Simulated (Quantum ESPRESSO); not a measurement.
CuPd:

```
Pd Cu
1.0
     1.35458    0.78207    4.21895
    -1.35458    0.78207    4.21895
     0.00000   -1.56413    4.21895
Pd Cu
1 1
Direct
  0.50000 0.50000 0.50000
  0.00000 0.00000 0.00000
```

The cell comes from a database or a generator and needn't be the stable form of this composition.

```yaml
Program: Quantum ESPRESSO 7.5
Task: relaxation of cell and atoms
Functional: PBEsol
Dispersion: rVV10
Potentials_or_basis: GBRV 1.5 PBEsol
Cutoff: 762 eV
Density_cutoff: 6095 eV
k_mesh: 8 × 8 × 8
Occupations: fermi-dirac, width 0.05 eV
Spin: no spin polarisation
```

At the start: pressure -8.6 GPa; volume 13.41 Å³/atom.

Question: How do energy, volume and symmetry change on relaxing?

Answer: Over 6 steps the energy falls by 16.9 meV/atom and the volume is 12.79 Å³/atom (-4.6 %); space group R-3m (No. 166, to 0.05 Å).

The path:
```csv
step,energy change (eV),largest force (eV/Å),pressure (GPa),volume (Å³)
1,0.0000,0.0000,-8.63,26.82
2,-0.0184,0.0000,-6.05,26.40
3,-0.0335,0.0000,0.55,25.50
4,-0.0337,0.0000,-0.03,25.57
5,-0.0338,0.0000,-0.04,25.58
6,-0.0339,0.0000,-0.09,25.58
```

Final structure:
```
Pd Cu
1.0
     1.33079    0.76833    4.16985
    -1.33079    0.76833    4.16985
     0.00000   -1.53667    4.16985
Pd Cu
1 1
Direct
  0.50000 0.50000 0.50000
  0.00000 0.00000 0.00000
```

Caveat: the k mesh is coarse; rVV10's parameter b was fitted to another functional; pairwise dispersion overbinds metals, which lowers pressure and volume.

Timing: the Quantum ESPRESSO run behind this (2 atoms in its input) took 2.5 min of wall time on 2 MPI ranks of AMD EPYC 9R45 (Zen 5). The host was shared with other jobs, which can slow a run.
